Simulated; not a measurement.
Runs of the program on In. It takes space group P6_3/mmc (No. 194, hexagonal). Conventional cell: a = 3.335 Å, b = 3.335 Å, c = 5.509 Å, α = 90.00°, β = 90.00°, γ = 120.00°. Around In (site symmetry -6m2) lie 12 In at 3.34 to 3.36 Å. This isn't the form of In at room conditions, which is tetragonal.

```tsv
task	level	cell	cutoff (eV)	basis error allowed	gap on the mesh (eV)	pressure (GPa)	V0 of scaled cells (Å³/atom)	B0 (GPa)
equation of state	r2SCAN	as given	-	0.001 eV/atom	-	-	26.38	(a)
single point	PBEsol	as given	168	0.001 eV/atom	none	(b)	-	-
equation of state	PBEsol	as given	-	0.0005 eV/atom	-	-	25.63	44
single point	PBEsol	atoms moved at random, drawn with an rms of 0.05 Å	172	0.001 eV/atom	none	-1.3	-	-
```

Alike in all rows: potentials or basis all-electron LAPW, scalar-relativistic; no spin polarisation; k mesh 9 × 9 × 5; smearing fermi-dirac 0.05 eV.

Problem. Estimate the missing entries.

Solution. (a) 41; (b) -1.4.

Caveats: the cell was scaled at fixed shape and fractional positions, which overstates the stiffness of a crystal with free parameters, most of all of layers and chains (some runs).

A k mesh can miss the band edges, and the runs leave out spin-orbit coupling on In.

A gap of «none» marks a metal or a gap under the smearing width.

Wall-clock times with 2 atoms in the input: PBEsol single point (2 runs), 7.3 to 37 s each on one thread of Arm Neoverse V2; PBEsol equation of state, 57 s on one thread of Arm Neoverse V2; r2SCAN equation of state, 93 s on one thread of Intel Xeon at 2.7 GHz. Each time covers all that its run computed. The hosts were shared, and the program was a development build.
